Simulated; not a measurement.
Zone-centre phonons of Ga₂Cu: input and output

Level of theory: DFT PBEsol, scalar-relativistic, plane waves, PAW.

Launched with:
```bash
dft run input.yaml --threads 1 --pin off --max-ram 3072MiB --backend cpu --events-out ev --progress --plain --runs-dir out
```

Input (bare energies are in eV):
```yaml
crystal:
  lattice:
    - [2.8035198877, 0.0, 0.0]
    - [0.0, 2.8035198877, 0.0]
    - [0.0, 0.0, 5.7466606065]
  atoms:
    - { symbol: Ga, position: [0.5, 0.5, 0.2834868815] }
    - { symbol: Ga, position: [0.5, 0.5, 0.7165131185] }
    - { symbol: Cu, position: [0.0, 0.0, 0.0] }
basis:
  ecutwfc: 420
kpoints:
  mp_grid: { grid: [16, 16, 8] }
hamiltonian:
  xc: pbesol
scf:
  occupations: { method: fermi_dirac, width: 0.15 }
output:
  eigenvalues: true
phonons:
  method: dfpt
  eigenvectors: true
```

Results section of the output:
```
--- Phonons (Γ-DFPT): 4 representative perturbations + reference, on 405 of 2048 k-points (Σ response iterations 15) ---
  k mesh reduced under 4 symmetry operations, with k and −k counted as one. Each operation leaves every solved displacement unchanged or reverses it
  ASR residual: 8.252e-4 → 0.000e0 eV/Å²; symmetrization residual: 1.240e-5 eV/Å²
  ASR residual per site (eV/Å²): 3.42e-5 3.42e-5 8.25e-4
  Γ frequencies (cm⁻¹): 0.00 0.00 0.00 71.97 71.97 148.58 148.58 191.11 238.51
  non-analytic LO–TO correction: not included (Born effective charges unavailable; polar crystals: no LO–TO splitting at Γ)
```

Time: 3.9 min on 1 thread of Arm Neoverse V2 (shared host), peak memory 1.9 GiB.

In a metal, frequencies and elastic constants depend on the k mesh and the smearing, soft modes and shear constants most.